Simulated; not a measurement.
The system is NiBi.

```xyz
4
Lattice="4.1179 0.0000 0.0000 -2.0590 3.5662 0.0000 0.0000 0.0000 5.2438" Properties=species:S:1:pos:R:3 pbc="T T T"
Bi    2.0590    1.1887    3.9329
Bi    0.0000    2.3775    1.3110
Ni    0.0000    0.0000    0.0000
Ni    0.0000    0.0000    2.6219
```

The cell comes from a database or a generator and needn't be the stable form of this composition.

| Property | Result |
| --- | --- |
| Program | unnamed code |
| Task | relaxation of cell and atoms |
| Functional | BLYP |
| Potentials or basis | built-in PAW |
| Cutoff | 420 eV (not typed: the program's choice for these potentials) |
| k mesh | 8 × 8 × 5 |
| Occupations | fermi-dirac, width 0.05 eV |
| Spin | collinear spin, ferromagnetic start |
| Starting moments | [0.0, 0.0, 1.0, 1.0] μB |

At the start: volume 19.25 Å³/atom.

Where does the relaxation end?

It ends after 5 steps and the volume is 21.33 Å³/atom (+10.8 %); space group P6_3/mmc (No. 194, to 0.05 Å); moment 0.00 μB per cell.

The path:
```csv
step,energy change (eV),largest force (eV/Å),volume (Å³)
1,0.0000,0.0000,77.01
2,-0.2087,0.0000,87.63
3,-0.2236,0.0000,85.66
4,-0.2241,0.0000,85.32
5,-0.2276,0.0000,85.32
```

Final structure:
```
Bi Ni
1.0
     4.26977    0.00000    0.00000
    -2.13489    3.69773    0.00000
     0.00000    0.00000    5.40391
Bi Ni
2 2
Direct
  0.66667 0.33333 0.75000
  0.33333 0.66667 0.25000
  0.00000 0.00000 0.00000
  0.00000 0.00000 0.50000
```

Caveat: the plane-wave basis is chosen anew once the cell has moved, so the energies of steps on either side of that aren't comparable; the PAW data sets come from PBE, with cores solved anew for the run's functional, which leaves a small shift of forces and pressure; the starting moments weren't kept.

The BLYP cell relaxation behind this (4 atoms in its input) needed 49 s on 2 threads of Arm Neoverse V1, with a peak memory of 0.5 GiB. Command: `dft run input.yaml --threads 2 --pin off --max-ram 5632MiB --backend cpu --events-out ev --progress --plain --runs-dir out`. The host was shared, so the time is rough. The program was a development build.
